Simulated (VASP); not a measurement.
# Compounds in the zincblende structure: infrared activities and static dielectric tensor

PBEsol, infrared activities and static dielectric tensor, VASP 6.6.1. Geometry: relaxed with this functional. Cutoff, mesh and other numerical settings are chosen for each system.

| System | k mesh | Static dielectric constant, mean | Ion-clamped dielectric constant, mean |
|---|---|---|---|
| BN | 14 × 14 × 14 | 6.89 | 4.63 |
| GaN | 16 × 16 × 16 | 10.49 | 5.93 |
| SiC | 16 × 16 × 16 | 10.40 | 7.07 |
| GaP | 16 × 16 × 16 | 12.65 | 10.61 |
| InP | 14 × 14 × 14 | 15.50 | 12.54 |
| CdS | 14 × 14 × 14 | 9.93 | 6.46 |
| BAs | 14 × 14 × 14 | 9.98 | 9.88 |
| AlAs | 14 × 14 × 14 | 11.54 | 9.56 |
| GaAs | 14 × 14 × 14 | 20.89 | 18.90 |

Limits: the cell was relaxed beforehand at a higher cutoff and on a dense mesh; whether these settings would do for relaxing it wasn't tried; noted for InP, GaAs: this functional's small gap, on a mesh that holds the zone centre, inflates the dielectric response, so the values lie over the material's own.

## Input for BN

INCAR:
```
PREC = Accurate
ENCUT = 720
EDIFF = 1E-8
ISMEAR = 0
SIGMA = 0.02
LREAL = F
LASPH = T
ALGO = Normal
NELM = 120
LWAVE = F
LCHARG = F
GGA = PS
IBRION = 8
NSW = 1
LEPSILON = T
KPAR = 2
```

KPOINTS:
```
Automatic mesh
0
Gamma
  14 14 14
  0 0 0
```

POSCAR:
```
BN
1.0
    0.0000000000      1.8034609035      1.8034609035
    1.8034609035      0.0000000000      1.8034609035
    1.8034609035      1.8034609035      0.0000000000
N B
1 1
Direct
    0.2500000000      0.2500000000      0.2500000000
    0.0000000000      0.0000000000      0.0000000000
```

Commands:
```
cat potpaw_PBE.64/N/POTCAR potpaw_PBE.64/B/POTCAR > POTCAR
mpirun -np 2 vasp_std > vasp.out
```

Timing: 9 timed runs behind this (inputs of 2 atoms) took 68 s to 17 min of wall time each (median 8.4 min), on 2 MPI ranks of various AMD EPYC and Intel Xeon processors. The hosts were shared with other jobs, which can slow a run.
